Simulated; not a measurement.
The system is BaZn2P2.

```
Ba Zn P
1.0
    -2.00950    2.00950    6.61400
     2.00950   -2.00950    6.61400
     2.00950    2.00950   -6.61400
Ba Zn P
1 2 2
Direct
  0.00000 0.00000 0.00000
  0.25000 0.75000 0.50000
  0.75000 0.25000 0.50000
  0.63930 0.63930 0.00000
  0.36070 0.36070 0.00000
```

| Quantity | Value |
| --- | --- |
| Program | unnamed code |
| Task | single point |
| Functional | PBE |
| Potentials or basis | built-in PAW |
| Cutoff | 420 eV (not typed: the program's choice for these potentials) |
| k mesh | 9 × 9 × 9 |
| Occupations | fermi-dirac, width 0.05 eV |
| Spin | no spin polarisation |

On this cell: pressure 0.4 GPa; largest force 0.004 eV/Å; band gap on the k mesh none (metal or under the smearing width).

The same run follows on a disturbed copy (atoms moved at random, drawn with an rms of 0.05 Å):

```
CELL_PARAMETERS angstrom
-2.00950 2.00950 6.61400
2.00950 -2.00950 6.61400
2.00950 2.00950 -6.61400
ATOMIC_POSITIONS crystal
Ba 0.00773 0.01175 0.01968
Zn 0.24697 0.74731 0.49423
Zn 0.74311 0.25047 0.49119
P 0.64496 0.64663 0.00941
P 0.35371 0.36323 0.99871
```

What does the disturbed cell give?

The energy (extrapolated to zero smearing) moves by +2.2 meV/atom; pressure 0.8 GPa; largest force 0.257 eV/Å; band gap on the k mesh none (metal or under the smearing width).

Forces in eV/Å, atoms in the order of the input:
```
Ba  -0.038 -0.043  0.031
Zn   0.092  0.051 -0.023
Zn   0.054  0.065 -0.080
P   -0.053 -0.091 -0.179
P   -0.055  0.017  0.251
```

Stress tensor (GPa, compression positive):
```
 0.74  0.01 -0.02
 0.01  0.76  0.12
-0.02  0.12  0.83
```

Timing: of two timed runs behind this (PBE single point; inputs of 5 atoms), the shorter took 12 s of wall time and the longer 67 s, on 2 threads of Arm Neoverse V1. Launch command: `dft run input.yaml --threads 2 --pin off --max-ram 5120MiB --backend cpu --events-out ev --progress --plain --runs-dir out`. The hosts were shared, so the times are rough. The program was a development build.
